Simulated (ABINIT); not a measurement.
# TaN (Fm-3m) in ABINIT: convergence with tolvrs

Aim: find how far tolvrs must go before the results for TaN settle, at BLYP. This setting moves, with any that are tied to it; all else stays.

Everything below comes from runs of ABINIT 10.8.3 (patched build). Logs are shortened: lines on timing, memory, paths and dates and some standing lists are left out, and cuts for length are marked. The log counts tension as positive stress, the text compression.

## Step 1: Starting point

It takes space group Fm-3m (No. 225, cubic). The conventional cell has a = 4.358 Å, b = 4.358 Å, c = 4.358 Å, α = 90.00°, β = 90.00°, γ = 90.00°. Around Ta (site symmetry m-3m) lie 6 N at 2.18 Å. Around N (site symmetry m-3m) lie 6 Ta at 2.18 Å.

## Step 2: With tolvrs 0.01

run.abi

```
pp_dirpath "./"
pseudos "73_Ta_13_2.2_2.6_pbe_n_v1.0.psp8, 07_N_5_1.2_1.4_pbe_n_v1.0.psp8"

acell 5.8233293905 5.8233293905 5.8233293905
rprim
     0.0000000000     0.7071067812     0.7071067812
     0.7071067812     0.0000000000     0.7071067812
     0.7071067812     0.7071067812     0.0000000000
ntypat 2
znucl 73 7
natom 2
typat 1 2
xred
     0.5000000000     0.5000000000     0.5000000000
     0.0000000000     0.0000000000     0.0000000000

ecut 35.0

kptopt 1
ngkpt 10 10 10
nshiftk 1
shiftk 0.0 0.0 0.0

ixc -106131

nband 13
occopt 3
tsmear 0.00367493

nstep 100
tolvrs 0.01

iomode 3
prtwf 0
prtden 0
prteig 0
prtebands 0
enunit 2
```

Potentials or basis: SPMS NC PBE v1.0.

The run is started by

```console
abinit run.abi > log 2>&1
```

run.abo:

```text
.Version 10.8.3 of ABINIT
 Symmetries : space group Fm -3 m (#225); Bravais cF (face-center cubic)
================================================================================
 Values of the parameters that define the memory need of the present run
     intxc =       0    ionmov =       0      iscf =       7    lmnmax =       8
     lnmax =       8     mgfft =      32  mpssoang =       4    mqgrid =    3001
     natom =       2  nloc_mem =       1    nspden =       1   nspinor =       1
    nsppol =       1      nsym =      48    n1xccc =    2501    ntypat =       2
    occopt =       3   xclevel =       2
       mpw =        1399          nfft =       32768          nkpt =          47
================================================================================
================================================================================

--------------------------------------------------------------------------------
------------- Echo of variables that govern the present computation ------------
--------------------------------------------------------------------------------
 -outvars: echo values of preprocessed input variables --------
            acell      5.8233293905E+00  5.8233293905E+00  5.8233293905E+00 Bohr
              amu      1.80947900E+02  1.40067400E+01
             ecut      3.50000000E+01 Hartree
           enunit           2
              ixc     -106131
         kptrlatt       10    0    0      0   10    0      0    0   10
          kptrlen      5.82332939E+01
            natom           2
            nband          13
            ngfft          32      32      32
             nkpt          47
            nstep         100
             nsym          48
           ntypat           2
           occopt           3
           prtden           0
        prtebands           0
           prteig           0
            prtwf           0
            rprim      0.0000000000E+00  7.0710678120E-01  7.0710678120E-01
[... 144 lines left out ...]
   2.00000    2.00000    2.00000    2.00000    2.00000    2.00000    2.00000    2.00000
   2.00000    2.00000    2.00000    0.63844    0.63844
 prteigrs : prtvol=0 or 1, do not print more k-points.

 Fermi (or HOMO) energy (eV) =  13.61726   Average Vxc (eV)= -13.34752
 Eigenvalues (   eV  ) for nkpt=  47  k points:
 kpt#   1, nband= 13, wtk=  0.00100, kpt=  0.0000  0.0000  0.0000 (reduced coord)
 -56.04525  -22.20611  -22.20611  -22.20611   -5.40954    9.63874    9.63874    9.63874
  11.44390   11.44390   11.44390   13.69300   13.69300
 prteigrs : prtvol=0 or 1, do not print more k-points.

--- !EnergyTerms
iteration_state     : {dtset: 1, }
comment             : Components of total free energy in Hartree
kinetic             :  2.46999625801419E+01
hartree             :  7.86942882558742E+00
xc                  : -1.77867860741309E+01
Ewald energy        : -6.26031878009330E+01
psp_core            :  5.92000936196896E+00
local_psp           : -2.67555641681323E+01
non_local_psp       : -7.10567905671674E+00
internal            : -7.57618163322147E+01
'-kT*entropy'       : -8.58779728080223E-04
total_energy        : -7.57626751119428E+01
total_energy_eV     : -2.06160741549985E+03
band_energy         : -7.05897117219995E+00
...

 Cartesian components of stress tensor (hartree/bohr^3)
  sigma(1 1)= -8.98036267E-04  sigma(3 2)=  0.00000000E+00
  sigma(2 2)= -8.98036267E-04  sigma(3 1)=  0.00000000E+00
  sigma(3 3)= -8.98036267E-04  sigma(2 1)=  0.00000000E+00

-Cartesian components of stress tensor (GPa)         [Pressure=  2.6421E+01 GPa]
- sigma(1 1)= -2.64211391E+01  sigma(3 2)=  0.00000000E+00
- sigma(2 2)= -2.64211391E+01  sigma(3 1)=  0.00000000E+00
- sigma(3 3)= -2.64211391E+01  sigma(2 1)=  0.00000000E+00

== END DATASET(S) ==============================================================
================================================================================

 -outvars: echo values of variables after computation  --------
            acell      5.8233293905E+00  5.8233293905E+00  5.8233293905E+00 Bohr
           etotal     -7.5762675112E+01
            fcart     -0.0000000000E+00 -0.0000000000E+00 -0.0000000000E+00
                      -0.0000000000E+00 -0.0000000000E+00 -0.0000000000E+00
            rprim      0.0000000000E+00  7.0710678120E-01  7.0710678120E-01
                       7.0710678120E-01  0.0000000000E+00  7.0710678120E-01
                       7.0710678120E-01  7.0710678120E-01  0.0000000000E+00
           strten     -8.9803626655E-04 -8.9803626655E-04 -8.9803626655E-04
                       0.0000000000E+00  0.0000000000E+00  0.0000000000E+00
           xangst      2.1790013086E+00  2.1790013086E+00  2.1790013086E+00
                       0.0000000000E+00  0.0000000000E+00  0.0000000000E+00
             xred      5.0000000000E-01  5.0000000000E-01  5.0000000000E-01
                       0.0000000000E+00  0.0000000000E+00  0.0000000000E+00
 Calculation completed.
```

It took 21 s on 1 thread of Intel Xeon Platinum 8375C at 2.90GHz (Ice Lake), shared host; peak memory 0.07 GiB.

What came out:

```
Free energy                                           : -2061.6074 eV
Pressure                                              : 26.4 GPa
Band gap on the k mesh                                : none (metal or under the smearing width)
Valence electrons inside the program's atomic spheres : Ta 9.31; N 5.43
```

## Step 3: With tolvrs 0.001

Changes to run.abi since step 2:

```diff
@@ -30,3 +30,3 @@
 nstep 100
-tolvrs 0.01
+tolvrs 0.001
```

Potentials or basis: SPMS NC PBE v1.0.

The run is started by

```console
abinit run.abi > log 2>&1
```

It took 19 s on 1 thread of Intel Xeon Platinum 8375C at 2.90GHz (Ice Lake), shared host; peak memory 0.07 GiB.

Results (log left out):

```
Free energy                                           : -2061.6074 eV
Pressure                                              : 26.3 GPa
Band gap on the k mesh                                : none (metal or under the smearing width)
Valence electrons inside the program's atomic spheres : Ta 9.31; N 5.43
```

## Step 4: With tolvrs 0.0001

Changes to run.abi since step 3:

```diff
@@ -30,3 +30,3 @@
 nstep 100
-tolvrs 0.001
+tolvrs 0.0001
```

The run is started by

```console
abinit run.abi > log 2>&1
```

It took 22 s on 1 thread of Intel Xeon Platinum 8375C at 2.90GHz (Ice Lake), shared host; peak memory 0.07 GiB.

Results (log left out):

```
Free energy                                           : -2061.6074 eV
Pressure                                              : 26.3 GPa
Band gap on the k mesh                                : none (metal or under the smearing width)
Valence electrons inside the program's atomic spheres : Ta 9.31; N 5.43
```

## Step 5: With tolvrs 1e-05

Changes to run.abi since step 4:

```diff
@@ -30,3 +30,3 @@
 nstep 100
-tolvrs 0.0001
+tolvrs 1.0e-5
```

The run is started by

```console
abinit run.abi > log 2>&1
```

Run time: 24 s. Hardware: 1 thread of Intel Xeon Platinum 8375C at 2.90GHz (Ice Lake), shared host; peak memory 0.07 GiB.

Results (log left out):

| Item | Value |
| --- | --- |
| Free energy | -2061.6074 eV |
| Pressure | 26.3 GPa |
| Band gap on the k mesh | none (metal or under the smearing width) |
| Valence electrons inside the program's atomic spheres | Ta 9.31; N 5.43 |

## Step 6: With tolvrs 1e-06

Changes to run.abi since step 5:

```diff
@@ -30,3 +30,3 @@
 nstep 100
-tolvrs 1.0e-5
+tolvrs 1.0e-6
```

Potentials or basis: SPMS NC PBE v1.0.

The run is started by

```console
abinit run.abi > log 2>&1
```

Wall time 22 s (1 thread of Intel Xeon Platinum 8375C at 2.90GHz (Ice Lake), shared host); peak memory 0.07 GiB.

Results (log left out):

| Item | Value |
| --- | --- |
| Free energy | -2061.6074 eV |
| Pressure | 26.3 GPa |
| Band gap on the k mesh | none (metal or under the smearing width) |
| Valence electrons inside the program's atomic spheres | Ta 9.31; N 5.43 |

## Step 7: With tolvrs 1e-08

Changes to run.abi since step 6:

```diff
@@ -30,3 +30,3 @@
 nstep 100
-tolvrs 1.0e-6
+tolvrs 1.0e-8
```

The run is started by

```console
abinit run.abi > log 2>&1
```

It took 27 s on 1 thread of Intel Xeon Platinum 8375C at 2.90GHz (Ice Lake), shared host; peak memory 0.07 GiB.

Results (log left out):

* Free energy: -2061.6074 eV
* Pressure: 26.3 GPa
* Band gap on the k mesh: none (metal or under the smearing width)
* Valence electrons inside the program's atomic spheres: Ta 9.31; N 5.43

## Step 8: With tolvrs 1e-10

Changes to run.abi since step 7:

```diff
@@ -30,3 +30,3 @@
 nstep 100
-tolvrs 1.0e-8
+tolvrs 1.0e-10
```

The run is started by

```console
abinit run.abi > log 2>&1
```

Wall time 25 s (1 thread of Intel Xeon Platinum 8375C at 2.90GHz (Ice Lake), shared host); peak memory 0.07 GiB.

Results (log left out):

* Free energy: -2061.6074 eV
* Pressure: 26.3 GPa
* Band gap on the k mesh: none (metal or under the smearing width)
* Valence electrons inside the program's atomic spheres: Ta 9.31; N 5.43

## Step 9: With tolvrs 1e-13

Changes to run.abi since step 8:

```diff
@@ -30,3 +30,3 @@
 nstep 100
-tolvrs 1.0e-10
+tolvrs 1.0e-13
```

Potentials or basis: SPMS NC PBE v1.0.

The run is started by

```console
abinit run.abi > log 2>&1
```

Wall time 33 s (1 thread of Intel Xeon Platinum 8375C at 2.90GHz (Ice Lake), shared host); peak memory 0.07 GiB.

Results (log left out):

| Item | Value |
| --- | --- |
| Free energy | -2061.6074 eV |
| Pressure | 26.3 GPa |
| Band gap on the k mesh | none (metal or under the smearing width) |
| Valence electrons inside the program's atomic spheres | Ta 9.31; N 5.43 |

## Step 10: Result

```csv
tolvrs,"energy less the tightest run, at zero smearing (meV/atom)",pressure (GPa),SCF cycles,CPU time (s),peak memory (GiB)
0.01,0.00,26.42,6,21,0.07
0.001,0.00,26.27,7,19,0.07
0.0001,0.00,26.27,7,22,0.07
1e-05,0.00,26.30,8,24,0.07
1e-06,0.00,26.30,8,22,0.07
1e-08,0.00,26.30,10,26,0.07
1e-10,0.00,26.30,10,25,0.07
1e-13,0.00,26.30,12,33,0.07
```

Against the tightest run, the energy stays within 1 meV/atom from 0.01 on; the pressure stays within 0.1 GPa from 0.001 on. The tightest run that finished is the yardstick and may itself not be fully converged.

Caveats: so large a pressure means that the cell lies far from this level's equilibrium, or that cutoff or potentials fall short; the potentials were made for another functional, which shifts forces and pressure.
